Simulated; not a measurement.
# Ta2C (012): surface energy and levels, part 3 of 3

This session takes Ta2C and sets out to compute energy, relaxation and work function or band edges of the (012) face.

DFT PBE, scalar-relativistic, plane waves, PAW. Earlier steps stand in the parts before.

## 5. All atoms of the slab relaxed

input.yaml

```yaml
crystal:
  lattice:
    - [3.1216111256, 0.0, 0.0]
    - [0.0, 7.3383188794, 0.0]
    - [0.0, 0.0, 25.651773744]
  atoms:
    - { symbol: Ta, position: [0.5, 0.2060819358, 0.2923774424] }
    - { symbol: Ta, position: [0.0, 0.5224894062, 0.3390580284] }
    - { symbol: C, position: [0.5, 0.728571342, 0.3513454465] }
    - { symbol: Ta, position: [0.0, 0.9346532778, 0.3636328646] }
    - { symbol: Ta, position: [0.5, 0.2510607481, 0.4103134506] }
    - { symbol: C, position: [0.0, 0.4571426839, 0.4226008687] }
    - { symbol: Ta, position: [0.5, 0.6632246197, 0.4348882868] }
    - { symbol: Ta, position: [0.0, 0.9796320901, 0.4815688729] }
    - { symbol: C, position: [0.5, 0.1857140259, 0.493856291] }
    - { symbol: Ta, position: [0.0, 0.3917959617, 0.506143709] }
    - { symbol: Ta, position: [0.5, 0.7082034321, 0.5528242951] }
    - { symbol: C, position: [0.0, 0.9142853679, 0.5651117132] }
    - { symbol: Ta, position: [0.5, 0.1203673036, 0.5773991313] }
    - { symbol: Ta, position: [0.0, 0.436774774, 0.6240797173] }
    - { symbol: C, position: [0.5, 0.6428567098, 0.6363671354] }
    - { symbol: Ta, position: [0.0, 0.8489386456, 0.6486545535] }
    - { symbol: Ta, position: [0.5, 0.165346116, 0.6953351395] }
    - { symbol: C, position: [0.0, 0.3714280518, 0.7076225576] }
basis:
  ecutwfc: 420
kpoints:
  mp_grid: { grid: [11, 5, 1] }
hamiltonian:
  xc: pbe
scf:
  occupations: { method: gaussian, width: 0.1 }
output:
  forces: true
  eigenvalues: true
  write_density: true
  write_potential: true
  elf: true
  volumetric_format: npy
relax:
  adjacent_minimum: "off"
  f_tol: 0.02
  max_steps: 60
efield:
  axis: 3
  dipole_correction: true
  ramp_width: 0.04
```

Run with:

```sh
dft run input.yaml --threads 8 --pin off --max-ram 15360MiB --backend cpu --events-out ev --progress --plain --runs-dir out
```

The log of the run:

```text
Warning: RAYON_NUM_THREADS=8 ignored (pool sized by the plan → 8); use --threads N
Engine: dft, aarch64-unknown-linux-gnu
Pseudopotentials: kind: paw
Pseudopotential: Ta, paw, valence charge 13, recommended cutoff 420 eV (normal), Ta.paw
Pseudopotential: C, paw, valence charge 4, recommended cutoff 420 eV (normal), C.paw
Functional definition: PBE
  parameter kappa = 0.804
  parameter beta = 0.06672455060314922
  exchange = pbe_x(kappa = kappa, mu = beta*pi^2/3)
  correlation = pbe_c(beta = beta)
Crystal: 18 atoms, lattice volume = 587.615 Å³
Basis set: ecut = 420 eV, 11515 PW (Γ), exchange–correlation on 48×100×360 points (8 copies of the dense FFT grid, shifted against one another)
Bands: 108, of which v1, the nominal top of the filled ones, is band 90 counted from 1 (89 counted from 0)
Symmetry: 2 space group operations
Space group: Pm (ITA 6), of the structure as read, at distance tolerance 8.4e-5 Å
k-points: 18 of 55 (time reversal used)
Non-local potential: Ta, projectors of the file, l = 0: 3, l = 1: 2, l = 2: 2, l = 3: 1
Non-local potential: C, projectors of the file, l = 0: 2, l = 1: 2, l = 2: 1
PAW form: soft (Blöchl's): semilocal exchange-correlation on the pseudo side does not see the compensation charge
PAW one-centre angular grid: Ta, 590 points (default); XC on 64 Gauss nodes
PAW one-centre angular grid: C, 110 points (default); XC on 64 Gauss nodes
Initial density: superposition of atomic densities (neutral atoms: chi_scale 0, normalization atom), corrected by the library's trained network
Initial wavefunctions: pseudopotential atomic-orbital guess
Functional: x = pbe(κ = 0.804, μ = 0.2195149727645171), c = pbe(β = 0.06672455060314922)
SCF iter   1: F=—  HF=-120692.504287 eV  |F-HF|=—  |Δ(HF+E_count)|=         —  Δρ=6.35e-3  dr2=2.37e0  ethr=1.77e-3  p=-0.132 e·Å  D=-4.06e-2 V/Å  ΔV_dip=1.04 eV  dr2_dipole=2.37e-1  V_vac-E_F(+/−)=5.26/4.22 eV  ⟨swp⟩=9.3  Hψ=10098  notcnv=0
efield: sawtooth ramp at fractional position 0.9800 (placed from the atoms, in the widest stretch of the axis that holds none; the zero of the levels goes with the place), width 0.0400; the density the first Hamiltonian is built on has a dipole p = -0.132 e·Å; the dipole correction subtracts the counter field D = -4.06e-2 V/Å, which shifts the + side's vacuum level by +1.04 eV against the − side's; the planar-averaged density in the ramp window peaks in size at 3.2e-5 e/Å³
preconditioner: auto → LDOS  [metal: Δε(μ)=0.019 eV  Ē_g=5.748 eV  σ=0.100 eV  W_gap=0.11  n_scr=104 (ndim 8)  ℏωp=14.0 eV  f_vac=0.490  D(μ)=7.06/eV (n_scr^D=30)  β→1.0]
SCF iter   2: F=—  HF=-120692.478205 eV  |F-HF|=—  |Δ(HF+E_count)|=   2.61e-2  Δρ=5.89e-3  dr2=1.85e0  ethr=1.32e-3  p=-0.117 e·Å  D=-3.59e-2 V/Å  ΔV_dip=0.92 eV  dr2_dipole=2.86e-3  V_vac-E_F(+/−)=4.49/3.57 eV  ⟨swp⟩=3.0  Hψ=3026  notcnv=0  defer=181
SCF iter   3: F=—  HF=-120692.372379 eV  |F-HF|=—  |Δ(HF+E_count)|=   1.06e-1  Δρ=1.00e-3  dr2=4.54e-2  ethr=1.03e-3  p=-0.138 e·Å  D=-4.26e-2 V/Å  ΔV_dip=1.09 eV  dr2_dipole=9.61e-3  V_vac-E_F(+/−)=4.86/3.77 eV  ⟨swp⟩=2.1  Hψ=2414  notcnv=0  defer=184
SCF iter   4: F=—  HF=-120692.373383 eV  |F-HF|=—  |Δ(HF+E_count)|=   1.00e-3  Δρ=5.01e-4  dr2=3.76e-3  ethr=2.52e-5  p=-0.148 e·Å  D=-4.55e-2 V/Å  ΔV_dip=1.17 eV  dr2_dipole=9.33e-5  V_vac-E_F(+/−)=4.83/3.67 eV  ⟨swp⟩=1.9  Hψ=2527  notcnv=0  defer=142
SCF iter   5: F=—  HF=-120692.372924 eV  |F-HF|=—  |Δ(HF+E_count)|=   4.59e-4  Δρ=1.93e-4  dr2=4.64e-4  ethr=2.09e-6  p=-0.150 e·Å  D=-4.62e-2 V/Å  ΔV_dip=1.18 eV  dr2_dipole=4.25e-6  V_vac-E_F(+/−)=4.82/3.64 eV  ⟨swp⟩=2.4  Hψ=2529  notcnv=0  defer=140
SCF iter   6: F=—  HF=-120692.373145 eV  |F-HF|=—  |Δ(HF+E_count)|=   2.21e-4  Δρ=1.12e-4  dr2=1.95e-4  ethr=2.58e-7  p=-0.153 e·Å  D=-4.70e-2 V/Å  ΔV_dip=1.21 eV  dr2_dipole=1.71e-5  V_vac-E_F(+/−)=4.82/3.62 eV  ⟨swp⟩=3.0  Hψ=2725  notcnv=0  defer=140
SCF iter   7: F=—  HF=-120692.373205 eV  |F-HF|=—  |Δ(HF+E_count)|=   6.02e-5  Δρ=3.49e-5  dr2=1.26e-5  ethr=1.08e-7  p=-0.155 e·Å  D=-4.76e-2 V/Å  ΔV_dip=1.22 eV  dr2_dipole=1.89e-8  V_vac-E_F(+/−)=4.82/3.60 eV  ⟨swp⟩=2.0  Hψ=2462  notcnv=0  defer=140
SCF iter   8: F=-120692.373217 eV  HF=-120692.373219 eV  |F-HF|=2.29e-6  |Δ(HF+E_count)|=   1.41e-5  Δρ=2.07e-5  dr2=4.50e-6  ethr=5.56e-9  p=-0.155 e·Å  D=-4.78e-2 V/Å  ΔV_dip=1.23 eV  dr2_dipole=7.72e-8  V_vac-E_F(+/−)=4.82/3.59 eV  ⟨swp⟩=29.4  Hψ=23242  notcnv=0
SCF 1 converged in 8 iterations: F = -120692.373217 eV  dr2 = 4.50e-6
  Residual-converged pass: ⟨swp⟩=1.0  Hψ=2016  notcnv=0  max |occ|·‖R‖ = 7.0e-9 eV (tolerance 1.0e-8 eV)  dr2=4.50e-6  dr2_onsite=5.26e-8  max |Δocc| = 8.3e-11
relax step   1: F+E_penalty+E_count = -120692.37321717 eV  Δ(F+E_penalty+E_count) = +0.000e0 eV  max|allowed force component| = 3.662e0 eV/Å  Δτ_max = 0.0000 Å  (8 SCF iters, dr2 threshold 1.00e-5 eV, accepted)
[... 14 lines left out ...]
relax step   2: F+E_penalty+E_count = -120693.59436143 eV  Δ(F+E_penalty+E_count) = -1.221e0 eV  max|allowed force component| = 9.724e-1 eV/Å  Δτ_max = 0.1970 Å  (8 SCF iters, dr2 threshold 1.00e-4 eV, accepted)
[... 11 lines left out ...]
relax step   3: F+E_penalty+E_count = -120693.77165235 eV  Δ(F+E_penalty+E_count) = -1.773e-1 eV  max|allowed force component| = 4.589e-1 eV/Å  Δτ_max = 0.1947 Å  (7 SCF iters, dr2 threshold 5.91e-5 eV, accepted)
[... 8 lines left out ...]
relax step   4: F+E_penalty+E_count = -120693.79877182 eV  Δ(F+E_penalty+E_count) = -2.712e-2 eV  max|allowed force component| = 1.047e-1 eV/Å  Δτ_max = 0.0351 Å  (5 SCF iters, dr2 threshold 1.48e-5 eV, accepted)
[... 10 lines left out ...]
relax step   5: F+E_penalty+E_count = -120693.80035557 eV  Δ(F+E_penalty+E_count) = -1.584e-3 eV  max|allowed force component| = 6.197e-2 eV/Å  Δτ_max = 0.0306 Å  (7 SCF iters, dr2 threshold 6.85e-7 eV, accepted)
[... 10 lines left out ...]
relax step   6: F+E_penalty+E_count = -120693.80138490 eV  Δ(F+E_penalty+E_count) = -1.029e-3 eV  max|allowed force component| = 1.962e-2 eV/Å  Δτ_max = 0.0101 Å  (7 SCF iters, accepted)
WARN: The output density's exchange-correlation potential varies sharply where the density is thin. Do not read a vacuum level from v_tot or v_xc, or from such a field of the output density. On a cell that repeats whose density bears no net charge and no dipole along the vacuum's axis use v_es (v_loc + v_h of the components); under efield.dipole_correction with no amplitude use v_es + v_field, which holds any external_charges[].barrier, or the levels of the report's work_function block, which leave it out; under a non-zero efield.amplitude the vacuum is tilted and has no level; on a cell that repeats and bears such a dipole with no correction it is tilted too, and efield.dipole_correction with no amplitude gives each side of its ramp a level where efield: is served; in a cell that repeats whose density bears a net charge (total_charge, or a fill off its count) it is curved and has none; of a slab under crystal.periodic whose density bears no net charge use v_es, which has a level on each side, short of where the two are joined; of another it falls or rises all the way out and has none; of a slab beside external_charges read slab_vacuum_level instead, which it has where they leave it neutral. The grid or the basis barely resolves most such structure, and the values can differ between equally converged runs; as a rule a tighter scf.convergence.dr2_threshold does not remove it. Where the density itself ripples (under the LDA too) a higher basis.ecutwfc lessens it. The files hold the spikes' plane waves up to the density's cutoff. Files: v_tot_of_output_density and the like, and their columns of v_z.tsv (output.write_potential); v_xc_of_output_density and the like, and their columns of v_comp_z.tsv (output.write_potential_components). Measured: with its Gaussian average of σ = 0.25 Å subtracted twice, the exchange-correlation potential is over 0.1 eV at 34 of the grid points where the equally averaged density (valence and model cores) is under 1e-3 e/Å³, and 0.171 eV at the most among them, at an averaged density of 2.8e-8 e/Å³. The input density's (outcome.potential() and, of a run that writes arrays, v_tot and v_xc) is over 0.1 eV, so measured, at 76 points of its own thin density, 0.138 eV at the most. See output.write_potential in the manual, Limitations
SCF converged after 7 iterations
Free energy (F): -120693.801385 eV
Harris-Foulkes:  -120693.801385 eV  (|F-HF|=5.13e-8)
Internal energy: -120693.760436 eV  (E = F + TS)
E sigma→0 (E₀):  -120693.780910 eV
Entropy (-TS):   -0.040949 eV (-2.275 meV/atom)
Fermi energy:    5.387467 eV
Dipole field:    D = -0.037331 V/Å  (p = -0.121226 e·Å, saw-weighted, corrected)
Work function:   Φ+ = 4.6881 eV   Φ− = 3.7305 eV
Levels:          The Fermi level and band energies are counted from a zero that moves with the ramp; work functions are not
--- Per-component energies (eV) ---
  E_band       = -3466.472286
  E_kinetic    = 4906.771716
  E_local      = -188103.068803  (includes V_loc(G=0)·N_el)
  E_nonlocal   = 332.867575
  E_hartree    = 91795.067539
  E_xc         = -2905.684819
  E_vxc        = -2799.879013  (∫ρ·V_xc dr)
  E_paw        = -101352.056693  (= ΣΔE_a)
  E_vpaw       = -1393.132561  (= ΣTr[D̂ρ^β])
  E_aug_tail   = 0.001811  (compensation charges beyond the density's cutoff)
  E_efield     = 0.002263  (sawtooth field / dipole correction)
  E_vefield    = -0.158199  (∫n·V_field dr)
  E_ewald      = 74632.338976
  E_smearing   = -0.040949  (= −TS)
  E_closure    = -0.000000  (closes the sum)
  Σ components = -120693.801385   (vs F -120693.801385, Δ=0.00e0)
--- Forces (eV/Å), atoms counted from 1 ---
  atom   1  Ta     0.00000000    -0.00892390     0.00319857
  atom   2  Ta     0.00000000    -0.01166130    -0.00589513
  atom   3  C      0.00000000     0.01961508    -0.00750789
  atom   4  Ta     0.00000000    -0.00585511    -0.00732425
  atom   5  Ta     0.00000000     0.01107908    -0.00101358
  atom   6  C      0.00000000    -0.00608596     0.01090626
  atom   7  Ta     0.00000000     0.00290622    -0.00284729
  atom   8  Ta     0.00000000    -0.00696434     0.00093163
  atom   9  C      0.00000000    -0.00132069     0.00087841
  atom  10  Ta     0.00000000     0.00535450     0.00391670
  atom  11  Ta     0.00000000     0.00189539    -0.00412519
  atom  12  C      0.00000000     0.00077814     0.00494501
  atom  13  Ta     0.00000000     0.00373155    -0.00009564
  atom  14  Ta     0.00000000    -0.00337709     0.00668027
  atom  15  C      0.00000000    -0.01096520    -0.00014731
  atom  16  Ta     0.00000000     0.00423707    -0.00169431
  atom  17  Ta     0.00000000     0.00073875     0.01459490
  atom  18  C      0.00000000     0.00474954    -0.01537874
  max |Σ_I F_I| component: 6.83e-5 eV/Å
--- Band table (eV; the first three rows and the last of 18) ---
  k-point 0: bands = ["-62.5063", "-62.4363", "-62.4141", "-62.4076", "-62.3941", "-62.3730", "-62.3672", "-62.3585", "-62.3298", "-62.3053", "-62.2173", "-62.0032", "-29.4101", "-29.3826", "-29.2792", "-29.2698", "-29.2218", "-29.1590", "-29.1265", "-29.1022", "-29.0362", "-29.0033", "-28.9868", "-28.9238", "-28.9138", "-28.8473", "-28.8464", "-28.8403", "-28.7904", "-28.7877", "-28.7687", "-28.7653", "-28.7547", "-28.7314", "-28.7207", "-28.7023", "-28.6975", "-28.6812", "-28.6769", "-28.6460", "-28.5938", "-28.5887", "-28.5703", "-28.5571", "-28.5473", "-28.5433", "-28.4214", "-28.3706", "-7.2818", "-6.7020", "-6.1447", "-5.6588", "-5.6145", "-4.6731", "-1.3146", "-1.2519", "-1.0119", "-0.6904", "-0.3789", "0.6467", "0.8338", "0.9565", "1.1875", "1.3826", "1.5589", "1.6858", "1.7916", "1.8807", "1.9769", "2.1123", "2.2752", "2.3015", "2.5831", "2.6355", "2.7947", "3.0776", "3.1144", "3.3718", "3.6621", "3.7575", "3.8988", "4.1607", "4.4098", "4.6549", "4.6812", "4.7976", "5.0298", "5.3853", "5.5023", "5.6630", "5.7814", "5.9441", "5.9827", "6.1017", "6.1104", "6.1911", "6.6709", "6.9340", "6.9373", "7.1301", "7.3214", "7.5213", "7.5341", "7.5869", "7.6145", "7.9983", "8.0150", "8.1001"]
[... 3 lines left out ...]
--- Relaxed structure (6 steps of the walk, 6 accepted, 0 SCFs on fresh bases) ---
  F+E_penalty+E_count = -120693.80138490 eV   max|allowed force component| = 1.962e-2 eV/Å
  atoms:
    - { symbol: Ta, position: [0.5, 0.2044792348396928, 0.3046989742564426] }
    - { symbol: Ta, position: [0.0, 0.5261635276026045, 0.3415429699944111] }
    - { symbol: C, position: [0.5, 0.7301111244850069, 0.3466409240072402] }
    - { symbol: Ta, position: [0.0, 0.9317086977257303, 0.3620476701458803] }
    - { symbol: Ta, position: [0.5, 0.25497700477283647, 0.41123760408580945] }
    - { symbol: C, position: [0.0, 0.46326525729627926, 0.42322205313896616] }
    - { symbol: Ta, position: [0.5, 0.6709270275597992, 0.4347762171379677] }
    - { symbol: Ta, position: [0.0, 0.9855016493819109, 0.4812490298206108] }
    - { symbol: C, position: [0.5, 0.19012571933585004, 0.49440537629925235] }
    - { symbol: Ta, position: [0.0, 0.3969739300478984, 0.5066041540370383] }
    - { symbol: Ta, position: [0.5, 0.7093968717803374, 0.5512595728791323] }
    - { symbol: C, position: [0.0, 0.916141310052841, 0.5639485147096729] }
    - { symbol: Ta, position: [0.5, 0.1246732833857782, 0.5774469503369184] }
    - { symbol: Ta, position: [0.0, 0.4434655274726164, 0.6283854146300131] }
    - { symbol: C, position: [0.5, 0.648561675381962, 0.6380040871455913] }
    - { symbol: Ta, position: [0.0, 0.8469737981979505, 0.6447536884492613] }
    - { symbol: Ta, position: [0.5, 0.16027708124710835, 0.6912589996455221] }
    - { symbol: C, position: [0.0, 0.3248437714337964, 0.7016973030802687] }
```

Wall time 3 min (8 threads of Arm Neoverse V1, shared host); peak memory 2.8 GiB.

The steps of the relaxation:

```csv
step,E - E(step 1) (eV/cell),largest force component (eV/Å)
1,0.0000,3.6620
2,-1.2211,0.9724
3,-1.3984,0.4589
4,-1.4256,0.1047
5,-1.4271,0.0620
6,-1.4282,0.0196
```

Step 1 is the start.

From the log: work function 4.69 eV (top face), 3.73 eV (bottom face); dipole along +c -0.121 e·Å per cell.

Plane-averaged electrostatic potential energy of an electron across the slab, counted from the Fermi level:

z (Å), V (eV) and a bar:
```
     2.00       3.73 #############################
     2.57       3.73 #############################
     2.85       3.73 #############################
     3.42       3.73 #############################
     3.71       3.73 #############################
     4.28       3.72 #############################
     4.56       3.72 #############################
     5.13       3.68 ############################
     5.70       3.55 ############################
     5.99       3.40 ############################
     6.56       2.52 ###########################
     6.84       1.39 #########################
     7.41      -3.27 ##################
     7.70      -5.93 ##############
     8.27      -9.72 ########
     8.84     -14.83 
     9.12     -14.10 #
     9.69      -7.83 ###########
     9.98      -6.98 ############
    10.55     -12.18 ####
    10.83     -14.20 #
    11.40      -9.54 ########
    11.97      -8.07 ##########
    12.26     -10.79 ######
    12.83     -13.45 ##
    13.11     -10.80 ######
    13.68      -7.94 ###########
    13.97      -9.97 #######
    14.54     -13.55 ##
    15.11      -7.94 ###########
    15.39      -6.58 #############
    15.96     -11.58 #####
    16.25     -14.74 
    16.82     -10.53 #######
    17.10      -7.43 ###########
    17.67      -7.57 ###########
    18.24      -4.10 ################
    18.53      -0.11 #######################
    19.10       3.67 ############################
    19.38       4.21 #############################
    19.95       4.58 ##############################
    20.24       4.64 ##############################
    20.81       4.68 ##############################
    21.38       4.69 ##############################
    21.66       4.69 ##############################
    22.23       4.69 ##############################
    22.52       4.69 ##############################
    23.09       4.69 ##############################
    23.37       4.69 ##############################
    23.94       4.69 ##############################
```

Density in a lattice plane of the grid's cell (edges 7.34 and 25.65 Å, at 0.000 of the third edge), which holds Ta and C.

Ten even steps from ' ' (0.00 e/Å³) to '@' (4.23 e/Å³):
```
            
            
            
            
            
    ==      
    ..**  %%
    ..--  ..
::        ::
@@  @@==    
--    ::    
..    ::    
%%    @@..==
            
            
            
            
            
            
            
```
Columns run along the first of these edges and rows up along the second, over one cell in 6 and 20 even steps from the bottom left corner. Atoms in the plane (fractional): Ta at (0.53, 0.34), Ta at (0.93, 0.36), C at (0.46, 0.42), Ta at (0.99, 0.48), Ta at (0.40, 0.51), C at (0.92, 0.56), Ta at (0.44, 0.63), Ta at (0.85, 0.64), C at (0.32, 0.70).

ELF in the same plane.

Ten even steps from '0' (0.00) to '9' (0.78):
```
000000
000000
000000
001000
369302
771701
143931
753734
942559
828751
746935
366943
953427
758211
546300
000000
000000
000000
000000
000000
```
Columns run along the first of these edges and rows up along the second, over one cell in 6 and 20 even steps from the bottom left corner. Atoms in the plane (fractional): Ta at (0.53, 0.34), Ta at (0.93, 0.36), C at (0.46, 0.42), Ta at (0.99, 0.48), Ta at (0.40, 0.51), C at (0.92, 0.56), Ta at (0.44, 0.63), Ta at (0.85, 0.64), C at (0.32, 0.70).

Both are smooth fields of the valence electrons: close to the nuclei they are not physical.

Maxima of ELF outside the ion cores: 0.86 beside C, off the lines to its neighbours, 0.8 Å from C; 0.81 on the C–Ta line, 0.7 Å from C; 0.78 in the shell around C, 0.7 Å from C.

## 6. What the (012) slab gives

The surface energy is (E_slab − N·E_bulk) / 2A, with N = 18 atoms and A = 22.91 Å².

|  | as cut | relaxed |
| --- | --- | --- |
| surface energy, mean of both faces | 3.99 J/m² | 3.49 J/m² |
| work function | 4.82 eV (top face), 3.59 eV (bottom face) | 4.69 eV (top face), 3.73 eV (bottom face) |
| dipole along +c (e·Å/cell) | -0.156 | -0.121 |

How the layers moved (bottom to top):

```csv
plane,atoms,"spacing to the next, as cut (Å)",relaxed (Å),change (%),rumpling (Å)
1,Ta,1.197,0.945,-21.1,0.000
2,Ta,0.315,0.131,-58.5,0.000
3,C,0.315,0.395,+25.4,0.000
4,Ta,1.197,1.262,+5.4,0.000
5,Ta,0.315,0.307,-2.5,0.000
6,C,0.315,0.296,-6.0,0.000
7,Ta,1.197,1.192,-0.4,0.000
8,Ta,0.315,0.337,+7.1,0.000
9,C,0.315,0.313,-0.7,0.000
10,Ta,1.197,1.145,-4.3,0.000
11,Ta,0.315,0.325,+3.3,0.000
12,C,0.315,0.346,+9.9,0.000
13,Ta,1.197,1.307,+9.1,0.000
14,Ta,0.315,0.247,-21.7,0.000
15,C,0.315,0.173,-45.1,0.000
16,Ta,1.197,1.193,-0.4,0.000
17,Ta,0.315,0.268,-15.0,0.000
18,C,,,,0.000
```

## 7. Summary of results

The summary covers parts 1 to 3.

| quantity | value |
| --- | --- |
| surface energy, (012), cut with C on top | 3.49 J/m² |
| work function, (012), cut with C on top | 4.69 eV (top face), 3.73 eV (bottom face) |

The outermost spacing at the top of (012) contracts by 15.0 %, and relaxation gains 0.500 J/m² a face. Another spacing, gap 2 from the bottom, changes more, by -58.5 %. Inner planes relax by over 3 % too, so the slab is too thin to hold a bulk-like region. Spin-orbit coupling is left out for Ta.
